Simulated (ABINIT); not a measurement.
The system is CoPd.

```
Pd Co
1.0
     1.34593    0.77707    4.29392
    -1.34593    0.77707    4.29392
     0.00000   -1.55415    4.29392
Pd Co
1 1
Direct
  0.50000 0.50000 0.50000
  0.00000 0.00000 0.00000
```

The cell comes from a database or a generator and needn't be the stable form of this composition.

- Program: ABINIT 10.8.3 (patched build)
- Task: relaxation of cell and atoms
- Functional: LDA
- Potentials or basis: JTH PAW LDA v2.0
- Cutoff: 707 eV
- k mesh: 7 × 7 × 7
- Occupations: fermi-dirac, width 0.05 eV
- Spin: collinear spin, ferromagnetic start
- Starting moments: [0.0, 2.0] μB

At the start: pressure -16.8 GPa; volume 13.47 Å³/atom.

Question: How do energy, volume and symmetry change on relaxing?

Answer: Over 6 steps the energy falls by 66.2 meV/atom and the volume is 12.33 Å³/atom (-8.5 %); space group R-3m (No. 166, to 0.05 Å); moment 1.95 μB per cell.

The path:
| step | energy change (eV) | largest force (eV/Å) | pressure (GPa) | volume (Å³) |
| --- | --- | --- | --- | --- |
| 1 | 0.0000 | 0.0000 | -16.77 | 26.95 |
| 2 | -0.1078 | 0.0000 | -8.01 | 25.59 |
| 3 | -0.1314 | 0.0000 | 1.66 | 24.49 |
| 4 | -0.1323 | 0.0000 | -0.08 | 24.67 |
| 5 | -0.1323 | 0.0000 | -0.01 | 24.66 |
| 6 | -0.1324 | 0.0000 | 0.02 | 24.66 |

Final structure:
```
Pd Co
1.0
     1.30355    0.75260    4.18903
    -1.30355    0.75260    4.18903
     0.00000   -1.50521    4.18903
Pd Co
1 1
Direct
  0.50000 0.50000 0.50000
  0.00000 0.00000 0.00000
```

Caveat: the k mesh is coarse (spacing up to 0.39 Å⁻¹), so the values aren't converged; the atomic spheres overlap.

Timing: the LDA cell relaxation behind this (2 atoms in its input) took 7.6 min (wall time) on 4 MPI ranks of Intel Xeon 6975P-C (Granite Rapids). The command was `mpirun --bind-to none -np 4 abinit run.abi > log 2>&1`. The host was shared with other jobs, which can slow a run.
